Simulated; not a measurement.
# CoPtO2 (R-3m): notebook

The runs below take CoPtO2 through band structure, with PBEsol.

All numbers are computed with an electronic-structure code; they aren't measurements. Logs are shortened: lines on timing, memory, paths and dates and some standing lists are left out, and cuts for length are marked.

## 1. The structure

It takes space group R-3m (No. 166, trigonal). Conventional cell: a = 2.825 Å, b = 2.825 Å, c = 17.818 Å, α = 90.00°, β = 90.00°, γ = 120.00°. Pt (site symmetry -3m) has 2 O at 2.00 Å as nearest neighbours. Co (site symmetry -3m) has 6 O at 1.90 Å as nearest neighbours. O (site symmetry 3m) has 3 Co at 1.90 Å and 1 Pt at 2.00 Å as nearest neighbours.

The cell is a database's computed one.

## 2. Band structure, PBEsol, collinear spin, ferromagnetic start

input.yaml reads:

```yaml
crystal:
  lattice:
    - [1.4122699173, 0.8153744169, 5.9393891094]
    - [-1.4122699173, 0.8153744169, 5.9393891094]
    - [0.0, -1.6307488338, 5.9393891094]
  atoms:
    - { symbol: Pt, position: [0.0, 0.0, 0.0] }
    - { symbol: Co, position: [0.5, 0.5, 0.5], spin: 2.0 }
    - { symbol: O, position: [0.11224403, 0.11224403, 0.11224403] }
    - { symbol: O, position: [0.88775597, 0.88775597, 0.88775597] }
hamiltonian:
  xc: pbesol
  pseudopotentials: { kind: paw }
magnetization:
  spin_polarized: true
kpoints:
  mp_grid: { grid: [11, 11, 11] }
  band_path:
    path:
      - [[0.0, 0.0, 0.0], [0.5, 0.0, 0.0], [0.5, 0.179230997, -0.179230997]]
      - [[0.820769003, 0.5, 0.179230997], [0.5, 0.5, 0.5], [0.0, 0.0, 0.0], [0.3396154985, 0.0, -0.3396154985]]
      - [[0.6603845015, 0.3396154985, 0.0], [0.5, 0.5, 0.0], [0.6603845015, 0.6603845015, 0.179230997], [0.5, 0.5, 0.5]]
      - [[0.5, 0.0, 0.0], [0.820769003, 0.3396154985, 0.3396154985]]
    npoints: 14
scf:
  occupations: { method: fermi_dirac, width: 0.05 }
  n_extra_bands: 10
output:
  forces: true
  stress: true
  eigenvalues: true
  fatbands: true
  write_density: true
  write_potential: true
  elf: true
  volumetric_format: npy
```

Potentials or basis: built-in PAW.

Run with:

```
> dft run input.yaml --threads 2 --pin off --max-ram 5632MiB --backend cpu --events-out ev --progress --plain --runs-dir out
```

What it wrote:

```text
Warning: RAYON_NUM_THREADS=2 ignored (pool sized by the plan → 2); use --threads N
basis.fft_grid_basis auto: the FFT boxes are laid along the combinations [[1, -1, 0], [0, 1, 0], [0, -1, 1]] of the cell's own vectors, 2.825, 6.159 and 2.825 Å long. The dense box has 20×45×20 points. Along the cell's own vectors, as sized, it would have 45×45×45, 5.06 times as many. Of the 12 symmetry operations that the crystal satisfies within crystal.symmetry.tolerance (time reversal apart; of a slab, those that keep its plane) the dense box along the cell's own vectors carries 12, and the one as laid loses 8 of those. basis.fft_grid_basis: typed keeps the cell's own vectors: state it where this run's energies or levels are differenced outside the engine with another run's, or held beside a run that keeps those vectors. Those combinations have planes normal to reciprocal vector 3, as the cell's own vectors have. Each planar average written beside output.write_density, output.write_potential has a row for each plane of the box: 20. The volumetric files lie along those combinations, not along the cell's own vectors: a cube or XSF file states them, and fields.json those of NumPy files.
scf.n_extra_bands = 10 over 24 filled bands (N_el = 47.0): the run solves 34 bands
Engine: dft, aarch64-unknown-linux-gnu
Pseudopotentials: kind: paw
Pseudopotential: Pt, paw, valence charge 18, recommended cutoff 420 eV (normal), Pt.paw
Pseudopotential: Co, paw, valence charge 17, recommended cutoff 420 eV (normal), Co.paw
Pseudopotential: O, paw, valence charge 6, recommended cutoff 420 eV (normal), O.paw
Functional definition: PBEsol
  exchange = pbesol_x
  correlation = pbesol_c
Crystal: 4 atoms, lattice volume = 41.036 Å³
Basis set: ecut = 420 eV, 805 PW (Γ), FFT grids on a1−a2, a2, −a2+a3, exchange–correlation on 40×90×40 points (8 copies of the dense FFT grid, shifted against one another)
Bands: 34, of which v1, the nominal top of the filled ones, is band 24 counted from 1 (23 counted from 0)
Symmetry: 12 space group operations
Space group: R-3m (ITA 166), of the structure as read, at distance tolerance 3.4e-5 Å
Magnetic group: BNS 166.97 (UNI 1327), of the structure as read, at distance tolerance 3.4e-5 Å
k-points: 146 of 1331
Non-local potential: Pt, projectors of the file, l = 0: 3, l = 1: 2, l = 2: 2, l = 3: 1
Non-local potential: Co, projectors of the file, l = 0: 3, l = 1: 2, l = 2: 3, l = 3: 1
Non-local potential: O, projectors of the file, l = 0: 2, l = 1: 2, l = 2: 1
PAW form: soft (Blöchl's): semilocal exchange-correlation on the pseudo side does not see the compensation charge
PAW frozen core: Pt, regenerated for the run's functional, and the local potential with it (the file was generated under x = pbe(κ = 0.804, μ = 0.2195149727645171), c = pbe(β = 0.06672455060314922))
PAW frozen core: Co, regenerated for the run's functional, and the local potential with it (the file was generated under x = pbe(κ = 0.804, μ = 0.2195149727645171), c = pbe(β = 0.06672455060314922))
PAW frozen core: O, regenerated for the run's functional, and the local potential with it (the file was generated under x = pbe(κ = 0.804, μ = 0.2195149727645171), c = pbe(β = 0.06672455060314922))
PAW one-centre angular grid: Pt, 590 points (default); XC on 64 Gauss nodes
PAW one-centre angular grid: Co, 590 points (default); XC on 64 Gauss nodes
PAW one-centre angular grid: O, 110 points (default); XC on 64 Gauss nodes
Initial density: superposition of atomic densities (chi_scale 0.1, normalization cell, long waves kept (reshape's long-wave potential 0.28 eV rms))
Starting moments: Σ|m| = 2 μB on 1 of 4 sites
Initial wavefunctions: pseudopotential atomic-orbital guess
Functional: x = pbesol(κ = 0.804, μ = 0.12345679012345678), c = pbesol(β = 0.046)
SCF iter   1: F=—  HF=-18595.841724 eV  |F-HF|=—  |Δ(HF+E_count)|=         —  Δρ=1.86e-1 (↑1.09e-1 ↓1.86e-1)  dr2=5.22e0  dr2_m=6.88e0  M=0.004 μB ∫|m|=0.200 μB  β_m=0.30  ethr=3.10e-3  ⟨swp⟩=5.3  Hψ=38907  notcnv=0  defer=2
Mixer restart at iter 1: flushing history
preconditioner: auto → none  [insulator: Δε(μ)=0.186 eV  Ē_g=15.005 eV  σ=0.050 eV  W_gap=0.73  n_scr=16 (ndim 8)  ℏωp=32.3 eV  f_vac=0.000  D(μ)=0.27/eV (n_scr^D=2)  ε∞_Penn≈5.6]
SCF iter   2: F=—  HF=-18597.335692 eV  |F-HF|=—  |Δ(HF+E_count)|=    1.49e0  Δρ=1.31e-1 (↑1.31e-1 ↓6.89e-2)  dr2=2.24e0  dr2_m=3.21e0  M=0.067 μB ∫|m|=0.201 μB  β_m=0.38  ethr=3.10e-3  ⟨swp⟩=3.0  Hψ=21994  notcnv=0  defer=1173
preconditioner: auto → Kerker (q_TF=auto, 2.791 Å⁻¹)  [metal: Δε(μ)=0.059 eV  Ē_g=15.238 eV  σ=0.050 eV  W_gap=0.29  n_scr=16 (ndim 8)  ℏωp=32.3 eV  f_vac=0.000  D(μ)=1.52/eV (n_scr^D=4)]
spin=Collinear: Kerker preconditioning applied to the charge; magnetization (m = ρ↑ − ρ↓) channel mixes plain (no charge-response kernel on spin).
SCF iter   3: F=—  HF=-18596.669427 eV  |F-HF|=—  |Δ(HF+E_count)|=   6.66e-1  Δρ=7.38e-2 (↑6.14e-2 ↓7.38e-2)  dr2=3.93e-1  dr2_m=1.52e0  M=0.005 μB ∫|m|=0.113 μB  β_m=0.63  ethr=3.10e-3  ⟨swp⟩=2.0  Hψ=15465  notcnv=0  defer=1291
SCF iter   4: F=—  HF=-18597.048625 eV  |F-HF|=—  |Δ(HF+E_count)|=   3.79e-1  Δρ=7.16e-3 (↑7.16e-3 ↓6.33e-3)  dr2=2.26e-1  dr2_m=6.13e-4  M=-0.000 μB ∫|m|=0.015 μB  β_m=0.61  ethr=8.36e-4  ⟨swp⟩=2.7  Hψ=18427  notcnv=0  defer=1297
SCF iter   5: F=—  HF=-18597.028183 eV  |F-HF|=—  |Δ(HF+E_count)|=   2.04e-2  Δρ=4.68e-3 (↑4.59e-3 ↓4.68e-3)  dr2=4.00e-2  dr2_m=1.25e-4  M=-0.000 μB ∫|m|=0.008 μB  β_m=0.80  ethr=4.80e-4  ⟨swp⟩=2.0  Hψ=13379  notcnv=0  defer=1283
SCF iter   6: F=—  HF=-18597.029200 eV  |F-HF|=—  |Δ(HF+E_count)|=   1.02e-3  Δρ=2.00e-3 (↑1.16e-3 ↓2.00e-3)  dr2=5.54e-3  dr2_m=3.06e-4  M=-0.000 μB ∫|m|=0.001 μB  β_m=0.80  ethr=8.52e-5  ⟨swp⟩=2.5  Hψ=15908  notcnv=0  defer=1263
SCF iter   7: F=—  HF=-18597.028294 eV  |F-HF|=—  |Δ(HF+E_count)|=   9.06e-4  Δρ=2.02e-3 (↑2.02e-3 ↓1.86e-3)  dr2=4.28e-3  dr2_m=9.10e-6  M=-0.000 μB ∫|m|=0.001 μB  β_m=0.90  ethr=1.18e-5  ⟨swp⟩=2.2  Hψ=16496  notcnv=0  defer=1263
SCF iter   8: F=—  HF=-18597.028398 eV  |F-HF|=—  |Δ(HF+E_count)|=   1.04e-4  Δρ=9.53e-4 (↑7.23e-4 ↓9.53e-4)  dr2=1.36e-3  dr2_m=5.87e-6  M=-0.000 μB ∫|m|=0.001 μB  β_m=0.95  ethr=9.12e-6  ⟨swp⟩=2.0  Hψ=10610  notcnv=0  defer=1251
SCF iter   9: F=—  HF=-18597.028331 eV  |F-HF|=—  |Δ(HF+E_count)|=   6.66e-5  Δρ=1.57e-4 (↑1.15e-4 ↓1.57e-4)  dr2=8.84e-6  dr2_m=5.17e-6  M=0.000 μB ∫|m|=0.000 μB  β_m=0.97  ethr=2.89e-6  ⟨swp⟩=1.1  Hψ=10611  notcnv=0  defer=1204
SCF iter  10: F=—  HF=-18597.028400 eV  |F-HF|=—  |Δ(HF+E_count)|=   6.89e-5  Δρ=5.61e-5 (↑5.61e-5 ↓3.25e-5)  dr2=2.02e-6  dr2_m=7.83e-8  M=0.000 μB ∫|m|=0.000 μB  β_m=0.99  ethr=1.88e-8  ⟨swp⟩=2.3  Hψ=17212  notcnv=0  defer=1105
SCF iter  11: F=—  HF=-18597.028400 eV  |F-HF|=—  |Δ(HF+E_count)|=   1.75e-7  Δρ=5.01e-6 (↑5.00e-6 ↓5.01e-6)  dr2=3.85e-8  dr2_m=6.45e-11  M=0.000 μB ∫|m|=0.000 μB  β_m=0.99  ethr=4.31e-9  ⟨swp⟩=2.0  Hψ=10805  notcnv=0  defer=1105
SCF iter  12: F=—  HF=-18597.028400 eV  |F-HF|=—  |Δ(HF+E_count)|=   9.09e-9  Δρ=9.59e-6 (↑9.59e-6 ↓9.49e-6)  dr2=1.33e-7  dr2_m=3.55e-12  M=0.000 μB ∫|m|=0.000 μB  β_m=0.99  ethr=8.19e-11  ⟨swp⟩=2.0  Hψ=15867  notcnv=0  defer=1105
SCF iter  13: F=-18597.028400 eV  HF=-18597.028400 eV  |F-HF|=6.15e-10  |Δ(HF+E_count)|=   1.10e-8  Δρ=8.51e-7 (↑8.37e-7 ↓8.51e-7)  dr2=1.04e-9  dr2_m=3.86e-13  M=-0.000 μB ∫|m|=0.000 μB  ethr=8.19e-11  ⟨swp⟩=11.0  Hψ=61140  notcnv=0
SCF 1 converged in 13 iterations: F = -18597.028400 eV  dr2 = 1.04e-9
WARN: the starting moments were not kept: the SCF closed with an absolute magnetisation of 3.8e-7 μB, where they sum to 2 μB in size (1 site). That is at most 0.1 of that sum. Measured as dr2_m measures the in/out step, that magnetisation stands 3.0e-14 eV from none, at or under the dr2_threshold of 1.0e-7 eV: it is no larger than a step whose dr2_m would equal this threshold. The system may hold no moment; this SCF shows only that its start led to no more than that. To try another start: raise the starting moments (crystal.atoms[].spin, magnetization.per_species, magnetization.initial_magnetization, or on a non-collinear deck that types none of these the spinor_matrix: blocks that start its atoms; where the total moment is fixed, keep their sum and leave initial_magnetization as it is; typed ones take the place of any that the run laid by itself, positive ones on a crystal's lanthanoids without a Hubbard term where scf.initial_density.shell_occupations: [] is typed) or, if the notice of its spin-set hold's release reads "site moments contracting" or "site moments show no strong build", lengthen the hold (scf.mixing.spin_hold: { on: { confirm: 4 } }). Each may lead to a state that holds a moment. A second SCF, from the converged charge density, with the starting moments and any scf.initial_density.shell_occupations laid on it anew, would have followed, and was not run: the deck does not ask for one (magnetization.retry_lost_moments is false, the default). To let it run, set magnetization.retry_lost_moments: true and run the deck again, where that key's refused combinations let it; where memory then withholds it, that run's warning says so.
NSCF: frozen V_eff on 130 k-points
SCF converged after 13 iterations
Magnetization: -0.0000 μB (23.5000 up, 23.5000 down)
Absolute magnetization: 0.0000 μB (∫|ρ↑−ρ↓|, with the PAW one-centre terms)
Spin contamination: 0.0000 ħ² per cell (⟨S²⟩ above its minimum at these occupations)
Per-site moments (μB) at R_I (Å): [(-6.451798777825209e-8, 0.8249929496042441), (-3.407062989983447e-9, 0.7826291999317879), (-5.440003180263657e-8, 0.782629199931788), (-5.440003185111904e-8, 0.7826291999317879)]
Free energy (F): -18597.028400 eV
Harris-Foulkes:  -18597.028400 eV  (|F-HF|=6.15e-10)
Internal energy: -18597.024187 eV  (E = F + TS)
E sigma→0 (E₀):  -18597.026294 eV
Entropy (-TS):   -0.004213 eV (-1.053 meV/atom)
Fermi energy:    16.463232 eV
--- Per-component energies (eV) ---
  E_band       = -479.273186
  E_kinetic    = 1436.594442
  E_local      = -5686.304550  (includes V_loc(G=0)·N_el)
  E_nonlocal   = 757.227719
  E_hartree    = 2274.394240
  E_xc         = -561.463422
  E_vxc        = -690.971510  (∫ρ·V_xc dr)
  E_paw        = -11101.272325  (= ΣΔE_a)
  E_vpaw       = -844.611739  (= ΣTr[D̂ρ^β])
  E_aug_tail   = 0.004945  (compensation charges beyond the density's cutoff)
  E_ewald      = -5716.751213
  E_core_change = 0.545976  (= ΣΔE_core)
  E_smearing   = -0.004213  (= −TS)
  E_closure    = 0.000000  (closes the sum)
  Σ components = -18597.028400   (vs F -18597.028400, Δ=0.00e0)
--- Forces (eV/Å), atoms counted from 1 ---
  atom   1  Pt    -0.00000000     0.00000000     0.00000000
  atom   2  Co     0.00000000    -0.00000000     0.00000000
  atom   3  O      0.00000000    -0.00000000    -0.01211614
  atom   4  O     -0.00000000     0.00000000     0.01211614
  max |Σ_I F_I| component: 9.25e-18 eV/Å
--- Stress (GPa, compression-positive) ---
       -3.813602       0.000000      -0.000000
        0.000000      -3.813602       0.000000
        0.000000       0.000000      -6.384147
  P = ⅓ Tr σ = -4.6705 GPa (-46.705 kbar)
--- Band table (eV; the first three rows and the last of 292) ---
  k-point 0 ↑: bands = ["-82.3097", "-78.9575", "-42.3771", "-42.3771", "-42.3540", "-36.8937", "-36.1415", "-36.1415", "-5.1978", "-3.2259", "6.6385", "9.3147", "9.8163", "9.8163", "11.7762", "13.0681", "13.0681", "13.2538", "13.2538", "14.5324", "14.5324", "14.8239", "14.8239", "14.9544", "18.2880", "18.2880", "19.1409", "21.7814", "25.2726", "27.8220", "31.9724", "33.5614", "33.5614", "34.5385"]
  k-point 1 ↑: bands = ["-82.3084", "-78.9569", "-42.3835", "-42.3786", "-42.3530", "-36.8910", "-36.1647", "-36.1472", "-5.0991", "-3.2175", "6.7633", "9.5260", "9.5565", "9.8621", "12.0117", "12.5517", "12.7857", "13.1501", "13.4758", "14.4005", "14.5677", "14.8072", "14.9988", "15.0086", "18.0949", "18.2081", "19.2784", "22.2835", "25.5010", "28.2352", "32.1262", "32.5788", "33.8615", "34.1021"]
  k-point 2 ↑: bands = ["-82.3049", "-78.9553", "-42.4005", "-42.3826", "-42.3504", "-36.8836", "-36.2267", "-36.1627", "-4.8219", "-3.1986", "7.0962", "9.0316", "9.9857", "10.0761", "11.5671", "12.2737", "12.2792", "12.9650", "13.9411", "14.0474", "14.5583", "14.8377", "15.1941", "15.3713", "17.7058", "18.0134", "19.5474", "23.4607", "26.1298", "29.2729", "30.9630", "31.4501", "33.1851", "34.5886"]
  k-point 145 ↓: bands = ["-82.3084", "-78.9569", "-42.3835", "-42.3786", "-42.3530", "-36.8911", "-36.1647", "-36.1472", "-4.8536", "-3.6026", "8.3770", "8.8454", "9.7465", "10.0030", "10.4046", "11.8816", "12.2215", "13.1265", "13.4634", "14.5919", "14.6753", "15.4091", "15.7168", "15.7524", "17.6351", "17.7996", "20.3998", "21.3111", "25.3449", "28.0391", "31.9777", "33.9623", "34.1235", "34.4244"]
```

Wall time 25 s (2 threads of Arm Neoverse V2, shared host); peak memory 0.56 GiB.

What came out:

```yaml
Free_energy: -18597.0284 eV
Pressure: -4.7 GPa
Largest_force: 0.012 eV/Å
Band_gap_on_the_k_mesh: none (metal or under the smearing width)
Net_moment: 0.00 μB per cell
Absolute_moment: 0.00 μB per cell
```

Forces on the atoms (eV/Å):
```
Pt   0.000  0.000  0.000
Co   0.000  0.000  0.000
O    0.000  0.000 -0.012
O    0.000  0.000  0.012
```

Stress tensor (GPa, compression positive):
```
-3.81  0.00  0.00
 0.00 -3.81  0.00
 0.00  0.00 -6.38
```

Levels at the corners of the path, in eV from the Fermi level:
Spin up:
| point | band 20 | band 21 | band 22 | band 23 | band 24 | band 25 | band 26 | band 27 |
| --- | --- | --- | --- | --- | --- | --- | --- | --- |
| Γ | -1.93 | -1.93 | -1.64 | -1.64 | -1.51 | 1.82 | 1.82 | 2.68 |
| L | -1.47 | -1.21 | -0.96 | 0.01 | 0.99 | 1.26 | 1.26 | 2.36 |
| B1 | -2.40 | -1.51 | -1.31 | -0.93 | 0.44 | 1.01 | 1.55 | 6.94 |
| B | -2.40 | -1.51 | -1.31 | -0.93 | 0.44 | 1.01 | 1.55 | 6.94 |
| Z | -1.85 | -1.85 | -0.85 | -0.77 | -0.77 | 1.38 | 1.38 | 3.90 |
| Γ | -1.93 | -1.93 | -1.64 | -1.64 | -1.51 | 1.82 | 1.82 | 2.68 |
| X | -2.41 | -1.51 | -1.31 | -0.92 | 0.42 | 1.03 | 1.52 | 7.38 |
| Q | -2.41 | -1.51 | -1.31 | -0.92 | 0.42 | 1.03 | 1.52 | 7.38 |
| F | -1.85 | -1.20 | -1.00 | 0.01 | 0.12 | 1.70 | 2.19 | 2.36 |
| P1 | -1.86 | -1.20 | -1.01 | 0.00 | 0.24 | 1.59 | 1.88 | 2.46 |
| Z | -1.85 | -1.85 | -0.85 | -0.77 | -0.77 | 1.38 | 1.38 | 3.90 |
| L | -1.47 | -1.21 | -0.96 | 0.01 | 0.99 | 1.26 | 1.26 | 2.36 |
| P | -1.86 | -1.20 | -1.01 | 0.00 | 0.24 | 1.59 | 1.88 | 2.46 |
Spin down:
```csv
point,band 19,band 20,band 21,band 22,band 23,band 24,band 25,band 26,band 27,band 28
Γ,-3.21,-1.93,-1.93,-1.64,-1.64,-1.51,1.82,1.82,2.68,5.32
L,-1.92,-1.47,-1.21,-0.96,0.01,0.99,1.26,1.26,2.36,6.99
B1,-2.95,-2.40,-1.51,-1.31,-0.93,0.44,1.01,1.55,6.94,7.94
B,-2.95,-2.40,-1.51,-1.31,-0.93,0.44,1.01,1.55,6.94,7.94
Z,-3.20,-1.85,-1.85,-0.85,-0.77,-0.77,1.38,1.38,3.90,4.32
Γ,-3.21,-1.93,-1.93,-1.64,-1.64,-1.51,1.82,1.82,2.68,5.32
X,-2.92,-2.41,-1.51,-1.31,-0.92,0.42,1.03,1.52,7.38,7.54
Q,-2.92,-2.41,-1.51,-1.31,-0.92,0.42,1.03,1.52,7.38,7.54
F,-2.07,-1.85,-1.20,-1.00,0.01,0.12,1.70,2.19,2.36,7.67
P1,-1.90,-1.86,-1.20,-1.01,0.00,0.24,1.59,1.88,2.46,7.56
Z,-3.20,-1.85,-1.85,-0.85,-0.77,-0.77,1.38,1.38,3.90,4.32
L,-1.92,-1.47,-1.21,-0.96,0.01,0.99,1.26,1.26,2.36,6.99
P,-1.90,-1.86,-1.20,-1.01,0.00,0.24,1.59,1.88,2.46,7.56
```

Caveat: the starting moments collapsed, and a magnetic state may lie lower; the pressure holds a Pulay correction of +0.7 GPa for the finite cutoff; spin-orbit coupling is left out, which moves the levels of the heavy elements; semilocal functionals often make such compounds metallic where correlation or magnetic order opens a gap, which also shifts bond lengths; the PAW data sets come from PBE, with cores solved anew for the run's functional, which leaves a small shift of forces and pressure; the starting moments weren't kept. With open d or f shells a metallic result of PBEsol can be an artefact of self-interaction; +U or a hybrid may open a gap.

(Part 1 of 2 ends here.)
